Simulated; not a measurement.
# ZrSe₂: a line through a two-coordinate scan

Aim: follow the energy of ZrSe₂ (P-3m1, No. 164; 3 atoms in the cell) along one coordinate, lattice constant a (and b), with the other held at lattice constant c = 5.488 Å.

The COD entry's cell or inner coordinates are ideal or old and differ from later refinements, so a difference from it is no clean test against experiment.

Computed with an electronic-structure code (DFT PBEsol+D3(BJ), scalar-relativistic, plane waves, PAW, unless a step's input says otherwise).

18 further runs of the same task are left out: 18 set aside as unsound or not needed.

## (1) The starting structure

Symmetry: P-3m1, No. 164, trigonal system. The conventional cell has a = 3.662 Å, b = 3.662 Å, c = 5.838 Å, α = 90.00°, β = 90.00°, γ = 120.00°. Zr (site symmetry -3m) has 6 Se at 2.66 Å as nearest neighbours. Around Se (site symmetry 3m) lie 3 Zr at 2.66 Å.

As a file:

```cif
data_structure
_symmetry_space_group_name_H-M 'P 1'
_symmetry_Int_Tables_number 1
_cell_length_a 3.6623
_cell_length_b 3.6623
_cell_length_c 5.8381
_cell_angle_alpha 90.000
_cell_angle_beta 90.000
_cell_angle_gamma 120.000
_cell_volume 67.81
loop_
_atom_site_label
_atom_site_type_symbol
_atom_site_fract_x
_atom_site_fract_y
_atom_site_fract_z
_atom_site_occupancy
Zr1 Zr 0.00000 0.00000 0.00000 1
Se1 Se 0.33333 0.66667 0.27516 1
Se2 Se 0.66667 0.33333 0.72484 1
```

This cell was relaxed beforehand with the same method: volume 22.60 Å³/atom, gap on the mesh none (metal).

## (2) The scan

The energy is mapped over the lattice constants a and c of the conventional cell.

- lattice constant a (and b): 7 values from 3.552 to 3.772 Å
- lattice constant c: 7 values from 5.313 to 6.364 Å

Nothing else is relaxed (fractional coordinates fixed). Energies count from the relaxed crystal. Points are written as (first, second).

## (3) Point (3.552 Å, 5.488 Å)

input.yaml reads:

```yaml
crystal:
  lattice:
    - [3.5524, 0.0, 0.0]
    - [-1.7762, 3.0764686444, 0.0]
    - [0.0, 0.0, 5.4879]
  atoms:
    - { symbol: Zr, position: [0.0, 0.0, 0.0] }
    - { symbol: Se, position: [0.3333333333, 0.6666666667, 0.2751637935] }
    - { symbol: Se, position: [0.6666666667, 0.3333333333, 0.7248362065] }
basis:
  ecutwfc: 420
kpoints:
  mp_grid: { grid: [12, 12, 8] }
hamiltonian:
  xc: pbesol
  pseudopotentials: { kind: paw, paw: { folder: soft_1 } }
  dispersion: d3bj
scf:
  occupations: { method: gaussian, width: 0.15 }
output:
  forces: true
  stress: true
  eigenvalues: true
```

The run is started by

```console
> dft run input.yaml --threads 1 --pin off --max-ram 2048MiB --backend cpu --events-out ev --progress --plain --runs-dir out
```

Standard output, cut to the lines that bear on the results:

```text
Warning: <dir> the record states the generating functional pbe (its physics header spells it `PBE`), which answers neither for hamiltonian.xc's functional nor for the pbesol family's — results may be inconsistent (PPs are generated against a specific XC)
[...]
Warning: RAYON_NUM_THREADS=1 ignored (pool sized by the plan → 1); use --threads N
[...]
Pseudopotentials: kind: paw
Pseudopotential: Zr, paw, valence charge 12, recommended cutoff 420 eV (normal), <dir>
Pseudopotential: Se, paw, valence charge 16, recommended cutoff 420 eV (normal), <dir>
Functional definition: PBEsol
[...]
Crystal: 3 atoms, lattice volume = 59.976 Å³
Basis set: ecut = 420 eV, 1141 PW (Γ), exchange–correlation on 48×48×80 points (8 copies of the dense FFT grid, shifted against one another)
Bands: 27, of which v1, the nominal top of the filled ones, is band 22 counted from 1 (21 counted from 0)
Symmetry: 12 space group operations
Space group: P-3m1 (ITA 164), of the structure as read, at distance tolerance 3.9e-5 Å
k-points: 131 of 1152
[...]
SCF iter   1: F=—  HF=-14986.122583 eV  |F-HF|=—  |Δ(HF+E_count)|=         —  Δρ=1.04e-1  dr2=2.52e1  ethr=3.10e-3  ⟨swp⟩=5.3  Hψ=14791  notcnv=0
[...]
SCF iter  10: F=-14981.963246 eV  HF=-14981.963246 eV  |F-HF|=7.43e-9  |Δ(HF+E_count)|=   1.16e-7  Δρ=6.83e-6  dr2=3.17e-8  ethr=2.27e-10  ⟨swp⟩=8.1  Hψ=16882  notcnv=0
[...]
SCF converged after 10 iterations
Free energy (F): -14981.963246 eV
[...]
E sigma→0 (E₀):  -14981.960864 eV
Entropy (-TS):   -0.004764 eV (-1.588 meV/atom)
Fermi energy:    12.439617 eV
[...]
--- Forces (eV/Å), atoms counted from 1 ---
  atom   1  Zr    -0.00000000    -0.00000000     0.00000000
  atom   2  Se     0.00000000    -0.00000000     1.62788503
  atom   3  Se    -0.00000000     0.00000000    -1.62788503
[...]
--- Stress (GPa, compression-positive) ---
       13.784738      -0.000000       0.000000
        0.000000      13.784738       0.000000
        0.000000       0.000000      18.026796
  P = ⅓ Tr σ = 15.1988 GPa (151.988 kbar)
--- Band table (eV; the first three rows and the last of 131) ---
  k-point 0: bands = ["-36.4417", "-35.0133", "-35.0133", "-35.0103", "-35.0103", "-35.0080", "-35.0080", "-34.9906", "-34.9906", "-34.9900", "-34.9900", "-14.7218", "-14.4727", "-14.4727", "-2.1791", "0.1964", "6.1962", "9.1571", "9.1571", "12.5197", "12.5197", "13.0121", "13.4333", [...]
[...]
```

It took 14 s on 1 thread of Arm Neoverse V1, shared host; peak memory 0.43 GiB.

That is 117 meV/atom from the zero.

## (4) The run at (3.626 Å, 5.488 Å)

input.yaml: that of step 3 with these lines changed.

```diff
@@ -2,4 +2,4 @@
   lattice:
-    - [3.5524, 0.0, 0.0]
-    - [-1.7762, 3.0764686444, 0.0]
+    - [3.6256, 0.0, 0.0]
+    - [-1.8128, 3.139861704, 0.0]
     - [0.0, 0.0, 5.4879]
```

The run is started by

```console
> dft run input.yaml --threads 1 --pin off --max-ram 2048MiB --backend cpu --events-out ev --progress --plain --runs-dir out
```

Standard output, cut to the lines that bear on the results:

```text
[...]
SCF converged after 10 iterations
Free energy (F): -14982.129541 eV
[...]
E sigma→0 (E₀):  -14982.127395 eV
Entropy (-TS):   -0.004293 eV (-1.431 meV/atom)
Fermi energy:    11.827091 eV
[...]
--- Forces (eV/Å), atoms counted from 1 ---
  atom   1  Zr     0.00000000    -0.00000000     0.00000000
  atom   2  Se     0.00000000    -0.00000000     1.08694288
  atom   3  Se    -0.00000000     0.00000000    -1.08694288
[...]
--- Stress (GPa, compression-positive) ---
        7.731572       0.000000       0.000000
        0.000000       7.731572       0.000000
        0.000000       0.000000      13.161279
  P = ⅓ Tr σ = 9.5415 GPa (95.415 kbar)
--- Band table (eV; the first three rows and the last of 131) ---
  k-point 0: bands = ["-37.2745", "-35.6108", "-35.6108", "-35.6081", "-35.6081", "-35.6062", "-35.6061", "-35.5907", "-35.5907", "-35.5901", "-35.5901", "-15.4924", "-15.2985", "-15.2985", "-2.6190", "-0.3717", "5.7823", "8.5047", "8.5047", "11.7459", "11.7459", "12.3649", "12.7193", [...]
[...]
```

Run time: 15 s. Hardware: 1 thread of Arm Neoverse V1, shared host; peak memory 0.44 GiB.

Energy on the map's scale: 62 meV/atom.

## (5) The run at (3.662 Å, 5.488 Å)

input.yaml: that of step 4 with these lines changed.

```diff
@@ -2,4 +2,4 @@
   lattice:
-    - [3.6256, 0.0, 0.0]
-    - [-1.8128, 3.139861704, 0.0]
+    - [3.6622635959, 0.0, 0.0]
+    - [-1.8311317979, 3.1716133094, 0.0]
     - [0.0, 0.0, 5.4879]
```

The run is started by

```console
> dft run input.yaml --threads 1 --pin off --max-ram 2048MiB --backend cpu --events-out ev --progress --plain --runs-dir out
```

Standard output, cut to the lines that bear on the results:

```text
Warning: <dir> the record states the generating functional pbe (its physics header spells it `PBE`), which answers neither for hamiltonian.xc's functional nor for the pbesol family's — results may be inconsistent (PPs are generated against a specific XC)
[...]
Warning: RAYON_NUM_THREADS=1 ignored (pool sized by the plan → 1); use --threads N
[...]
[... 4 set-up lines as earlier in the session ...]
[...]
Crystal: 3 atoms, lattice volume = 63.744 Å³
Basis set: ecut = 420 eV, 1231 PW (Γ), exchange–correlation on 50×50×80 points (8 copies of the dense FFT grid, shifted against one another)
Bands: 27, of which v1, the nominal top of the filled ones, is band 22 counted from 1 (21 counted from 0)
[... 1 set-up line as earlier in the session ...]
Space group: P-3m1 (ITA 164), of the structure as read, at distance tolerance 4.0e-5 Å
k-points: 131 of 1152
[...]
SCF iter   1: F=—  HF=-14985.672628 eV  |F-HF|=—  |Δ(HF+E_count)|=         —  Δρ=9.49e-2  dr2=2.16e1  ethr=3.10e-3  ⟨swp⟩=5.3  Hψ=14732  notcnv=0
[...]
SCF iter  10: F=-14982.179983 eV  HF=-14982.179983 eV  |F-HF|=1.37e-8  |Δ(HF+E_count)|=   1.02e-7  Δρ=7.20e-6  dr2=3.86e-8  ethr=2.27e-10  ⟨swp⟩=7.2  Hψ=16340  notcnv=0
[...]
SCF converged after 10 iterations
Free energy (F): -14982.179983 eV
[...]
E sigma→0 (E₀):  -14982.177956 eV
Entropy (-TS):   -0.004054 eV (-1.351 meV/atom)
Fermi energy:    11.537007 eV
[...]
--- Forces (eV/Å), atoms counted from 1 ---
  atom   1  Zr    -0.00000000    -0.00000000     0.00000000
  atom   2  Se     0.00000000     0.00000000     0.84333865
  atom   3  Se    -0.00000000    -0.00000000    -0.84333865
[...]
--- Stress (GPa, compression-positive) ---
        5.036574      -0.000000      -0.000000
       -0.000000       5.036574      -0.000000
       -0.000000      -0.000000      11.033984
  P = ⅓ Tr σ = 7.0357 GPa (70.357 kbar)
--- Band table (eV; the first three rows and the last of 131) ---
[... band rows left out ...]
[...]
```

It took 15 s on 1 thread of Arm Neoverse V1, shared host; peak memory 0.44 GiB.

Energy on the map's scale: 45 meV/atom.

## (6) Point (3.699 Å, 5.488 Å)

input.yaml: that of step 5 with these lines changed.

```diff
@@ -2,4 +2,4 @@
   lattice:
-    - [3.6622635959, 0.0, 0.0]
-    - [-1.8311317979, 3.1716133094, 0.0]
+    - [3.6989, 0.0, 0.0]
+    - [-1.84945, 3.2033413661, 0.0]
     - [0.0, 0.0, 5.4879]
```

The run is started by

```console
> dft run input.yaml --threads 1 --pin off --max-ram 2048MiB --backend cpu --events-out ev --progress --plain --runs-dir out
```

Standard output, cut to the lines that bear on the results:

```text
Warning: <dir> the record states the generating functional pbe (its physics header spells it `PBE`), which answers neither for hamiltonian.xc's functional nor for the pbesol family's — results may be inconsistent (PPs are generated against a specific XC)
[...]
Warning: RAYON_NUM_THREADS=1 ignored (pool sized by the plan → 1); use --threads N
[...]
[... 4 set-up lines as earlier in the session ...]
[...]
Crystal: 3 atoms, lattice volume = 65.025 Å³
Basis set: ecut = 420 eV, 1267 PW (Γ), exchange–correlation on 50×50×80 points (8 copies of the dense FFT grid, shifted against one another)
Bands: 27, of which v1, the nominal top of the filled ones, is band 22 counted from 1 (21 counted from 0)
[... 2 set-up lines as earlier in the session ...]
k-points: 131 of 1152
[...]
SCF iter   1: F=—  HF=-14985.510642 eV  |F-HF|=—  |Δ(HF+E_count)|=         —  Δρ=9.22e-2  dr2=2.06e1  ethr=3.10e-3  ⟨swp⟩=5.4  Hψ=14790  notcnv=0
[...]
SCF iter  10: F=-14982.210185 eV  HF=-14982.210185 eV  |F-HF|=1.43e-8  |Δ(HF+E_count)|=   9.32e-8  Δρ=7.29e-6  dr2=4.03e-8  ethr=2.27e-10  ⟨swp⟩=7.1  Hψ=16324  notcnv=0
[...]
SCF converged after 10 iterations
Free energy (F): -14982.210185 eV
[...]
E sigma→0 (E₀):  -14982.208242 eV
Entropy (-TS):   -0.003886 eV (-1.295 meV/atom)
Fermi energy:    11.255917 eV
[...]
--- Forces (eV/Å), atoms counted from 1 ---
  atom   1  Zr    -0.00000000     0.00000000     0.00000000
  atom   2  Se     0.00000000     0.00000000     0.61679958
  atom   3  Se    -0.00000000    -0.00000000    -0.61679958
[...]
--- Stress (GPa, compression-positive) ---
        2.552620       0.000000       0.000000
        0.000000       2.552620      -0.000000
        0.000000      -0.000000       9.086664
  P = ⅓ Tr σ = 4.7306 GPa (47.306 kbar)
--- Band table (eV; the first three rows and the last of 131) ---
[... band rows left out ...]
[...]
```

Run time: 15 s. Hardware: 1 thread of Arm Neoverse V1, shared host; peak memory 0.45 GiB.

Energy on the map's scale: 35 meV/atom.

## (7) Point (3.736 Å, 5.488 Å)

input.yaml: that of step 6 with these lines changed.

```diff
@@ -2,4 +2,4 @@
   lattice:
-    - [3.6989, 0.0, 0.0]
-    - [-1.84945, 3.2033413661, 0.0]
+    - [3.7355, 0.0, 0.0]
+    - [-1.86775, 3.2350378959, 0.0]
     - [0.0, 0.0, 5.4879]
```

The run is started by

```console
> dft run input.yaml --threads 1 --pin off --max-ram 2048MiB --backend cpu --events-out ev --progress --plain --runs-dir out
```

Standard output, cut to the lines that bear on the results:

```text
[...]
SCF converged after 10 iterations
Free energy (F): -14982.221431 eV
[...]
E sigma→0 (E₀):  -14982.219550 eV
Entropy (-TS):   -0.003762 eV (-1.254 meV/atom)
Fermi energy:    10.981670 eV
[...]
--- Forces (eV/Å), atoms counted from 1 ---
  atom   1  Zr     0.00000000     0.00000000     0.00000000
  atom   2  Se     0.00000000     0.00000000     0.40610146
  atom   3  Se    -0.00000000    -0.00000000    -0.40610146
[...]
--- Stress (GPa, compression-positive) ---
        0.269216       0.000000      -0.000000
       -0.000000       0.269216      -0.000000
       -0.000000      -0.000000       7.301267
  P = ⅓ Tr σ = 2.6132 GPa (26.132 kbar)
--- Band table (eV; the first three rows and the last of 131) ---
  k-point 0: bands = ["-38.4499", "-36.4546", "-36.4546", "-36.4521", "-36.4521", "-36.4503", "-36.4502", "-36.4388", "-36.4388", "-36.4384", "-36.4384", "-16.5934", "-16.4559", "-16.4559", "-3.2348", "-1.1651", "5.2179", "7.6091", "7.6091", "10.6774", "10.6774", "11.4435", "11.7228", [...]
[...]
```

Run time: 15 s. Hardware: 1 thread of Arm Neoverse V1, shared host; peak memory 0.45 GiB.

On the map this point reads 31 meV/atom.

## (8) Point (3.772 Å, 5.488 Å)

input.yaml: that of step 7 with these lines changed.

```diff
@@ -2,4 +2,4 @@
   lattice:
-    - [3.7355, 0.0, 0.0]
-    - [-1.86775, 3.2350378959, 0.0]
+    - [3.7721, 0.0, 0.0]
+    - [-1.88605, 3.2667344256, 0.0]
     - [0.0, 0.0, 5.4879]
```

The run is started by

```console
> dft run input.yaml --threads 1 --pin off --max-ram 2048MiB --backend cpu --events-out ev --progress --plain --runs-dir out
```

Standard output, cut to the lines that bear on the results:

```text
Warning: <dir> the record states the generating functional pbe (its physics header spells it `PBE`), which answers neither for hamiltonian.xc's functional nor for the pbesol family's — results may be inconsistent (PPs are generated against a specific XC)
[...]
Warning: RAYON_NUM_THREADS=1 ignored (pool sized by the plan → 1); use --threads N
[...]
[... 4 set-up lines as earlier in the session ...]
[...]
Crystal: 3 atoms, lattice volume = 67.624 Å³
Basis set: ecut = 420 eV, 1327 PW (Γ), exchange–correlation on 54×54×80 points (8 copies of the dense FFT grid, shifted against one another)
Bands: 27, of which v1, the nominal top of the filled ones, is band 22 counted from 1 (21 counted from 0)
[... 1 set-up line as earlier in the session ...]
Space group: P-3m1 (ITA 164), of the structure as read, at distance tolerance 4.1e-5 Å
k-points: 131 of 1152
[...]
SCF iter   1: F=—  HF=-14985.171633 eV  |F-HF|=—  |Δ(HF+E_count)|=         —  Δρ=8.73e-2  dr2=1.87e1  ethr=3.10e-3  ⟨swp⟩=5.6  Hψ=14855  notcnv=0
[...]
SCF iter  10: F=-14982.214938 eV  HF=-14982.214938 eV  |F-HF|=1.70e-8  |Δ(HF+E_count)|=   7.30e-8  Δρ=7.55e-6  dr2=4.15e-8  ethr=2.27e-10  ⟨swp⟩=6.9  Hψ=16562  notcnv=0
[...]
SCF converged after 10 iterations
Free energy (F): -14982.214938 eV
[...]
E sigma→0 (E₀):  -14982.213111 eV
Entropy (-TS):   -0.003655 eV (-1.218 meV/atom)
Fermi energy:    10.712529 eV
[...]
--- Forces (eV/Å), atoms counted from 1 ---
  atom   1  Zr     0.00000000     0.00000000     0.00000000
  atom   2  Se     0.00000000    -0.00000000     0.21003045
  atom   3  Se    -0.00000000     0.00000000    -0.21003045
[...]
--- Stress (GPa, compression-positive) ---
       -1.828678       0.000000      -0.000000
       -0.000000      -1.828678       0.000000
       -0.000000      -0.000000       5.662281
  P = ⅓ Tr σ = 0.6683 GPa (6.683 kbar)
--- Band table (eV; the first three rows and the last of 131) ---
[... band rows left out ...]
[...]
```

Run time: 15 s. Hardware: 1 thread of Arm Neoverse V1, shared host; peak memory 0.45 GiB.

On the map this point reads 33 meV/atom.

## (9) The line in numbers

```
lattice constant a (and b) (Å)  step  energy (meV/atom)  slope (meV/atom per Å)  pressure (GPa)  largest force on an atom (eV/Å)
                         3.552     3                117                    −968            15.2                             1.63
                         3.589     –                 86                    −755            12.3                             1.35
                         3.626     4                 62                    −554             9.5                             1.09
                         3.662     5                 45                    −365             7.0                             0.84
                         3.699     6                 35                    −187             4.7                             0.62
                         3.736     7                 31                     −20             2.6                             0.41
                         3.772     8                 33                     136             0.7                             0.21
```

Energies count from the relaxed crystal. Rows without a step come from runs not printed here or follow by symmetry. Slopes come from the forces (and the stress, where the cell changes), not from differences of energies.

In words: Along the line the energy is lowest at 3.736 Å, 31 meV/atom from the zero. Energies and slopes round the minimum, fitted together, put the minimum at 3.7401 Å, with a curvature of about 4400 meV/atom per Å². The highest point computed, at 3.552 Å, lies 86 meV/atom above the lowest. This is one cut through a surface in two coordinates; the map's lowest point lies off it. ZrSe2 is measured to have a gap, so the metal found with PBEsol+D3(BJ) is a failure of that level.
